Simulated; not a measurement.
CuO:

```
Cu O
1.0
     4.16094    0.00000    0.00000
     0.00000    4.16094    0.00000
     0.00000    0.00000    3.88764
Cu O
3 3
Direct
  0.50000 0.00000 0.50000
  0.00000 0.50000 0.50000
  0.00000 0.00000 0.00000
  0.00000 0.00000 0.50000
  0.50000 0.00000 0.00000
  0.00000 0.50000 0.00000
```

Measurements of this composition are mostly on another form, of space group No. 15.

Base run:

- Program: an electronic-structure code
- Functional: r2SCAN
- Potentials or basis: built-in PAW
- Cutoff: 500 eV (not typed: the program's choice for these potentials)
- k mesh: 7 × 7 × 7
- Occupations: fermi-dirac, width 0.05 eV
- Spin: no spin polarisation

Its results: band gap on the k mesh none (metal or under the smearing width); pressure -4.8 GPa.

Task: The run is repeated on the same cell with these changes: functional from r2SCAN to LDA; cutoff from 500 eV (not typed: the program's choice for these potentials) to 420 eV (not typed: the program's choice for these potentials). What comes out?

Result: Band gap on the k mesh none (metal or under the smearing width); pressure -11.5 GPa.

Caveats: an odd number of electrons without spin polarisation forces a metal; a magnetic or distorted state may lie lower; the run has no spin polarisation; semilocal functionals often make such compounds metallic where correlation or magnetic order opens a gap, which also shifts bond lengths; the PAW data sets come from PBE, with cores solved anew for the run's functional, which leaves a small shift of forces and pressure.

Wall-clock times with 6 atoms in the input: LDA band structure, 13 s; r2SCAN band structure, 18 s. They ran on 2 threads of Intel Xeon Platinum 8259CL (Skylake/Cascade Lake). Launch command: `dft run input.yaml --threads 2 --pin off --max-ram 5632MiB --backend cpu --events-out ev --progress --plain --runs-dir out`. The times give a sense of scale, and aren't a controlled comparison. The hosts were shared with other jobs. The program was a development build.
